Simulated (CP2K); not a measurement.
Crystal: WC (Qusongite).

```
W C
1.0
     2.90650    0.00000    0.00000
    -1.45325    2.51710    0.00000
     0.00000    0.00000    2.83660
W C
1 1
Direct
  0.00000 0.00000 0.00000
  0.66667 0.33333 0.50000
```

Program: CP2K 2026.2. Alike in all runs: task band structure; no spin polarisation; cell as given; k mesh 10 × 10 × 9.

Q: Order these runs on this cell by their pressure, lowest first.
A. level r2SCAN; potentials or basis POTENTIAL_UZH W GTH-SCAN-q14, C GTH-SCAN-q4; TZVP-MOLOPT-SCAN-GTH basis; smearing fermi-dirac 0.0259 eV; EPS_DEFAULT 1.0E-10; NGRIDS 4; points a segment of the path (NPOINTS) 10; bands added on the path 4; CUTOFF of the grids 675 Ry
B. level PBE; potentials or basis POTENTIAL_UZH W GTH-PBE-q14, C GTH-PBE-q4; TZVP-MOLOPT-PBE-GTH basis; smearing fermi-dirac 0.01 eV; EPS_DEFAULT 1.0E-9; NGRIDS 4; points a segment of the path (NPOINTS) 8; bands added on the path 2; CUTOFF of the grids 450 Ry
C. level LDA; potentials or basis GTH_POTENTIALS W GTH-PADE-q14, C GTH-PADE-q4; TZVP-MOLOPT-PBE-GTH basis; smearing fermi-dirac 0.1 eV; EPS_DEFAULT 1.0E-9; NGRIDS 5; points a segment of the path (NPOINTS) 6; bands added on the path 6; CUTOFF of the grids 450 Ry

A: C (-37.4 GPa), A (-3.4 GPa), B (2.7 GPa).

Caveats: the basis of atomic orbitals isn't converged, which shifts pressures, moduli and gaps; the pressure on the cell as given is tens of GPa (some runs).

Wall-clock times with 2 atoms in the input: LDA band structure, 78 s; PBE band structure, 79 s; r2SCAN band structure, 3.3 min. They ran on one thread of Arm Neoverse V2. Launch command: `OMP_NUM_THREADS=1 cp2k.psmp -i wc_bands.inp -o wc_bands.out`. Each time covers all that its run computed. The hosts were shared, so the times are rough.
